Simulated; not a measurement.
## MnGe$_{2}$: pressure against volume

MnGe$_{2}$, I4/mcm, a = 5.954 Å, c = 5.015 Å. The structure is a Materials Project entry; whether it is the stable form wasn't checked. The program: PBE, PAW, 420 eV, Γ-centred 10×10×10 mesh on 6 atoms, Gaussian smearing 0.10 eV; collinear spin, largest moment 1.8 μB. Shape and atoms are relaxed at each volume; pressure is positive in compression.

| V (Å³/atom) | P (GPa) |
| --- | --- |
| 13.038 | 19.58 |
| 13.483 | 13.48 |
| 13.927 | 8.07 |
| 14.372 | 3.61 |
| 14.816 | 0.01 |
| 15.261 | -2.98 |
| 15.705 | -5.48 |
| 16.298 | ? |

Question: Take V0 = 14.816 Å³/atom, count pressures from its P0 = 0.01 GPa, fit the third-order Birch–Murnaghan form to the other rows, and predict the missing pressure.

Answer: With the Eulerian strain f = ½[(V0/V)^(2/3) − 1] and y = (P − P0)/[3f(1 + 2f)^(5/2)], the form is the line y = B0 + 1.5 B0 (B0′ − 4) f. Rows (f, y): 0.04448, 118.5; 0.03243, 118.3; 0.02106, 115.1; 0.01025, 111.3; -0.00977, 107.2; -0.01905, 105.9. Means f = 0.01323, y = 112.72; Σ(Δf)² = 0.002986, ΣΔfΔy = 0.6577; the slope is their ratio. y = 109.8 + 220.2 f GPa, so B0 = 109.8 GPa and B0′ = 4 + 2 × (220.2)/(3 × 109.8) = 5.34. At V = 16.298, f = -0.03079, y = 103.02 and P = -8.11 GPa. The run gave -8.01 GPa, so the fit is 0.10 GPa too low, within twice the rms miss on the fitted rows (0.10 GPa). The form still works here, 22 % of the fitted range beyond its end. Note that the largest moment runs from 1.06 to 2.14 μB along the series.

The largest moment runs from 1.06 to 2.14 μB along the series, so B0 and B0′ hold the change of the moment too.

Only parallel moments were tried here.

Wall times with 6 atoms in the input, where recorded: PBE fixed-volume relaxation (7 runs), 60 to 91 s each on one thread of AMD EPYC 9R45 (Zen 5); PBE cell relaxation, 2.7 min on one thread of Intel Xeon 6975P-C (Granite Rapids). Launch command: `dft run input.yaml --threads 1 --pin off --max-ram 2560MiB --backend cpu --events-out ev --progress --plain --runs-dir out`. Each time covers all that its run computed. The hosts were shared, and the program was a development build.
